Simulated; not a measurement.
Theory: DFT PBE, scalar-relativistic, plane waves, PAW.

Structure of InAgS₂:

```
CELL_PARAMETERS angstrom
1.91019 1.10285 6.44478
-1.91019 1.10285 6.44478
0.00000 -2.20570 6.44478
ATOMIC_POSITIONS crystal
In 0.00000 0.00000 0.00000
Ag 0.50000 0.50000 0.50000
S 0.74495 0.74495 0.74495
S 0.25505 0.25505 0.25505
```

Settings: cutoff 420 eV, Γ-centred mesh 12×12×12 on the computed 4-atom cell, Gaussian smearing of 0.01 eV; no spin polarisation.

Levels along Γ–T–H2 | H0–L–Γ–S0 | S2–F–Γ, in eV from a zero inside the gap, sorted by energy at each point. Points in fractions of the primitive reciprocal vectors: Γ (0.000 0.000 0.000), T (0.500 0.500 0.500), H2 (0.814 0.186 0.500), H0 (0.500 -0.186 0.186), L (0.500 0.000 0.000), S0 (0.343 -0.343 0.000), S2 (0.657 0.000 0.343), F (0.500 0.000 0.500).
```
point k (1/Å, with 2π) band 19  band 20  band 21  band 22  band 23  band 24  band 25
    Γ             0.000    -1.33    -1.33    -0.27    -0.27     0.32     2.93     5.07
    -             0.244    -1.23    -1.23    -0.40    -0.40     1.32     3.03     5.41
    T             0.487    -1.08    -1.08    -0.58    -0.58     2.20     3.02     5.82
    -             1.004    -2.27    -1.74    -1.16    -0.94     2.29     3.31     5.44
   H2             1.520    -2.64    -2.28    -1.28    -1.13     2.09     2.98     5.49
   H0             1.520    -2.64    -2.28    -1.28    -1.13     2.09     2.98     5.49
    -             1.826    -2.52    -2.33    -1.66    -1.18     2.40     3.83     5.20
    L             2.132    -2.41    -1.56    -1.45    -1.45     1.23     2.82     5.48
    -             2.614    -2.43    -1.40    -0.94    -0.91     2.40     3.23     5.37
    Γ             3.095    -1.33    -1.33    -0.27    -0.27     0.32     2.93     5.07
    -             3.660    -2.73    -1.84    -1.73    -0.19     2.76     3.68     5.12
   S0             4.224    -2.61    -2.24    -1.36    -1.10     2.06     3.40     4.98
   S2             4.224    -2.61    -2.24    -1.36    -1.10     2.06     3.40     4.98
    -             4.482    -2.57    -2.21    -1.07    -0.36     0.78     3.84     4.10
    F             4.740    -2.77    -2.75    -0.26    -0.18     0.09     2.98     5.10
    -             5.242    -2.18    -1.56    -0.74    -0.62     1.89     2.84     5.55
    Γ             5.744    -1.33    -1.33    -0.27    -0.27     0.32     2.93     5.07
```

The PBE single point behind this (4 atoms in its input) took 59 s on one thread (processor not recorded). Command: `dft run input.yaml --threads 1 --pin off --max-ram 2560MiB --backend cpu --events-out ev --progress --plain --runs-dir out`. The program was a development build.
